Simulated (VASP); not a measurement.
Here is a VASP 6.6.1 calculation.

Contents of INCAR:

```
  ALGO = Normal
  EDIFF = 1E-6
  ENCUT = 520
  GGA = PE
  ISIF = 2
  ISMEAR = -1
  ISPIN = 2
  LASPH = True
  LCHARG = False
  LMAXMIX = 4
  LORBIT = 11
  LREAL = False
  LWAVE = False
  MAGMOM = 0 0 0 0 4.5 4.5
  NBANDS = 39
  NELM = 100
  PREC = Accurate
  SIGMA = 0.05
```

Contents of KPOINTS:

```
k-points
0
Gamma
  8 8 2
```

Contents of POSCAR:

```
CrI2
1.0
    1.9575000000     -3.7800000000      0.0000000000
    1.9575000000      3.7800000000      0.0000000000
    0.0000000000      0.0000000000     13.5530000000
I Cr
4 2
Direct
    0.2070000000      0.7930000000      0.5000000000
    0.7930000000      0.2070000000      0.0000000000
    0.5300000000      0.4700000000      0.2410000000
    0.4700000000      0.5300000000      0.7410000000
    0.6640000000      0.3360000000      0.1200000000
    0.3360000000      0.6640000000      0.6200000000
```

Potentials or basis: VASP PAW PBE potentials, release 64 (I, Cr_pv).

Launch:

```bash
$ cat potpaw_PBE.64/I/POTCAR potpaw_PBE.64/Cr_pv/POTCAR > POTCAR
$ mpirun -np 1 vasp_std > vasp.out
```

Question: Estimate the pressure.

Answer: 41.2 GPa.

Question: Estimate the band gap on the k mesh.

Answer: None (metal or under the smearing width).

Forces in eV/Å, atoms in the order of the input:
```
I     0.000  10.752 -18.012
I     0.000 -10.752 -18.012
I     0.000   9.734  15.833
I     0.000  -9.734  15.833
Cr    0.000   1.014   2.178
Cr    0.000  -1.014   2.178
```

Caveat: the pressure on the cell as given is tens of GPa; this functional lacks dispersion, which binds the layers, so the pressure and a relaxed spacing across them are unreliable; semilocal functionals often make such compounds metallic where correlation or magnetic order opens a gap, which also shifts bond lengths; forces of over 1 eV/Å show positions far from the minimum, so gaps and moduli don't describe the material at rest. Spin-orbit coupling is left out, which matters for the levels of I.

The PBE single point behind this (6 atoms in its input) took 6.8 min on one MPI rank of Intel Xeon 6975P-C (Granite Rapids). The host was shared with other jobs.
